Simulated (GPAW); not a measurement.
A run of GPAW 26.7.0:

File run.py:

```python
import numpy as np
from ase import Atoms
from ase.dft.bandgap import bandgap
from ase.io import write
from ase.units import GPa
from gpaw import GPAW, PW, setup_paths
from gpaw.spinorbit import soc_eigenstates

setup_paths.insert(0, '.')

atoms = Atoms(['Ir', 'Mn'],
              cell=[[2.7258966415, 0.0, 0.0],
                    [0.0, 2.7258966415, 0.0],
                    [0.0, 0.0, 3.643]],
              scaled_positions=[[0.0, 0.0, 0.0],
                                [0.5, 0.5, 0.5]],
              pbc=True)
atoms.set_initial_magnetic_moments([0.6, 4.0])

calc = GPAW(mode=PW(600),
            xc='PBEsol',
            kpts={'size': (10, 10, 7), 'gamma': True},
            occupations={'name': 'fermi-dirac', 'width': 0.05},
            nbands=28,
            convergence={'density': 1e-05, 'energy': 1e-05},
            maxiter=150,
            txt='gpaw.txt')
atoms.calc = calc
energy = atoms.get_potential_energy()
forces = atoms.get_forces()
stress = atoms.get_stress()
calc.write('gs.gpw')
write('result.traj', atoms)
print(f'Energy: {energy:.6f} eV')
print('Forces (eV/A):')
print(forces.round(4))
print('Stress (GPa):', (stress / GPa).round(3))
print('Moments:', calc.get_magnetic_moments().round(3))
print('Fermi level:', round(calc.get_fermi_level(), 4), 'eV')
print(f'Gap: {bandgap(calc)[0]:.4f} eV, direct: {bandgap(calc, direct=True)[0]:.4f} eV')

path = atoms.cell.bandpath('GXMGZRAZ,XR,MA', npoints=60, eps=1e-4)
bs_calc = calc.fixed_density(kpts=path, symmetry='off', nbands=39,
                             convergence={'bands': 'CBM+6.0', 'eigenstates': 1e-6}, txt='bands.txt')
bs = bs_calc.band_structure()
bs.write('bs.json')
print(f'Gap on the path: {bandgap(bs_calc)[0]:.4f} eV')

soc = soc_eigenstates(bs_calc, theta=90, phi=45)
np.savetxt('soc_bands.dat', soc.eigenvalues(), fmt='%.4f')
mesh = soc_eigenstates('gs.gpw', theta=90, phi=45)
np.savetxt('soc_mesh.dat', mesh.eigenvalues(), fmt='%.4f')
print('Fermi level with spin-orbit coupling:', round(mesh.fermi_level, 4), 'eV')
```

Potentials or basis: PAW data sets generated in the run's folder for this functional, pw.

Command:

```bash
$ gpaw-setup -f PBEsol Ir Mn
$ OMP_NUM_THREADS=1 python run.py
```

Hardware: 1 thread of AMD EPYC 9R45 96-Core Processor (Zen 5), on a shared host.

Question: Estimate the wall time of this run.

Answer: Wall time 73 s on 1 thread of AMD EPYC 9R45 96-Core Processor (Zen 5) (shared host), peak memory 0.43 GiB. Counts: scf iterations 23, plane waves 922, bands 28, k points 84.
